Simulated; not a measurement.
# CaO across functionals

```
CELL_PARAMETERS angstrom
0.00000 2.44900 2.44900
2.44900 0.00000 2.44900
2.44900 2.44900 0.00000
ATOMIC_POSITIONS crystal
Ca 0.00000 0.00000 0.00000
O 0.50000 0.50000 0.50000
```

Atom numbers follow the list: Ca1, O2.

The geometry is COD entry 9006719, unchecked; take it as a test cell. It was measured hot, at 1427 K.

One fixed cell is solved with several functionals by all-electron LAPW, scalar-relativistically. A positive pressure means that the functional wants a larger cell.

Numerical set-up: a Γ-centred 9×9×9 k mesh, Fermi–Dirac smearing of 0.03 eV, basis error target 0.25 meV/atom, no spin polarisation.

| setting | P (GPa) | gap over the k mesh and a high-symmetry path (eV) | lowest level at Γ above −25 eV, from the valence-band top or, without a gap, the Fermi level (eV) |
| --- | --- | --- | --- |
| PBE | -3.99 | ? | -18.68 |
| LDA | -11.77 | 3.50 | -18.40 |
| PBEsol | -7.84 | ? | -18.50 |
| r²SCAN | -6.49 | 4.20 | -19.24 |

Give the missing entry: row "PBEsol", column "gap over the k mesh and a high-symmetry path (eV)".

3.57.

Give the missing entry: row "PBE", column "gap over the k mesh and a high-symmetry path (eV)".

3.66.

Timing: 4 timed runs behind this (inputs of 2 atoms) needed 3.4 to 11 s of wall time each, on one thread (processor not recorded). The program was a development build.
